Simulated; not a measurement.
CSO:

```
S O C
1.0
     2.60072   -3.62786    0.00000
     2.60072    3.62786    0.00000
    -0.93099    0.00000    4.14162
S O C
1 1 1
Direct
  0.31168 0.31168 0.99850
  0.78374 0.78374 0.43643
  0.58039 0.58039 0.24835
```

The cell comes from a database or a generator and needn't be the stable form of this composition.

Base run:

| Property | Result |
| --- | --- |
| Program | unnamed code |
| Functional | PBE0 |
| Potentials or basis | built-in PAW |
| Cutoff | 420 eV (not typed: the program's choice for these potentials) |
| k mesh | 4 × 4 × 4 |
| Occupations | fermi-dirac, width 0.05 eV |
| Spin | no spin polarisation |

Its results: band gap on the k mesh 7.01 eV, indirect (least direct gap 7.12 eV); pressure -2.0 GPa; largest force 2.392 eV/Å.

Question: The run is repeated on the same cell with these changes: functional from PBE0 to HSE06. What comes out?

Answer: Band gap on the k mesh 6.24 eV, indirect (least direct gap 6.35 eV); pressure -2.0 GPa; largest force 2.364 eV/Å.

Caveats: the PAW data sets come from PBE, with cores solved anew for the run's functional, which leaves a small shift of forces and pressure; forces of over 1 eV/Å show positions far from the minimum, so gaps and moduli don't describe the material at rest; the thresholds are loose for stress.

A k mesh can miss the band edges.

Wall time of the runs with 3 atoms in the input: PBE0 band structure, 25 s; HSE06 band structure, 45 s. They ran on one NVIDIA H100 GPU, with 2 threads of AMD EPYC 7R13 (Zen 3). The times give a sense of scale, and aren't a controlled comparison. The hosts were shared, and the program was a development build.
